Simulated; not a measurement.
Computed with an electronic-structure code, DFT PBE, scalar-relativistic, plane waves, PAW. All cells share a 420 eV cutoff and Γ-centred k meshes spaced about 0.3 Å⁻¹ or finer (0.25 for metals, 2π included). No spin polarisation in the final relaxations.

Temperature and zero-point effects are left out. All come from trial cells, and lower structures may exist.

Question: These unrelaxed guesses for HfSiO4 are each relaxed within their symmetry. Order them by the energy at which they end, lowest first.
A.

```xyz
12
Lattice="-3.5148 3.5439 3.0968 3.5148 -3.5439 3.0968 3.5148 3.5439 -3.0968" Properties=species:S:1:pos:R:3 pbc="T T T"
Hf    3.5148    1.7720   -0.7742
Hf    0.0000    1.7720    3.8710
Si    3.5148    1.7720    2.3226
Si    0.0000    1.7720    0.7742
O     3.5148    0.3898    1.3316
O     3.5148    3.1541    1.3316
O     0.0000    0.3898    1.7652
O     0.0000    3.1541    1.7652
O     1.3778    5.3159    0.3840
O     2.1370    1.7720    3.4808
O     2.1370   -1.7720    2.7128
O     1.3778    1.7720   -0.3840
```

B.

```xyz
12
Lattice="2.7500 -4.0500 0.0000 2.7500 4.0500 0.0000 0.0000 0.0000 6.8000" Properties=species:S:1:pos:R:3 pbc="T T T"
Hf    0.0000    0.0000    3.4000
Hf    0.0000    0.0000    0.0000
Si    2.7500   -1.1988    5.1000
Si    2.7500    1.1988    1.7000
O     1.4025   -0.2916    5.1000
O     4.0975   -0.2916    5.1000
O     2.7500   -2.0817    6.4736
O     2.7500   -2.0817    3.7264
O     1.4025    0.2916    1.7000
O     4.0975    0.2916    1.7000
O     2.7500    2.0817    0.3264
O     2.7500    2.0817    3.0736
```

Answer: A (ends in I4_1/amd, zircon type, 0 meV/atom), B (ends in Cmcm, 132 meV/atom).

These runs have no spin–orbit coupling, which can matter for Hf. Cells relaxed within their symmetry can be saddle points. The I4_1/amd cell has the structure into which a cell as deposited in COD relaxes. Some types were kept out of the candidates beforehand, so the set may lack a known form.

Run times: 5 of the runs behind this (PBE cell relaxation; inputs of 12 atoms) took 38 s to 2 min of wall time each (median 44 s), on one thread of Intel Xeon Platinum 8488C (Sapphire Rapids). Launch command: `dft run input.yaml --threads 1 --pin off --max-ram 2560MiB --backend cpu --events-out ev --progress --plain --runs-dir out`. The hosts were shared with other jobs. The program was a development build.
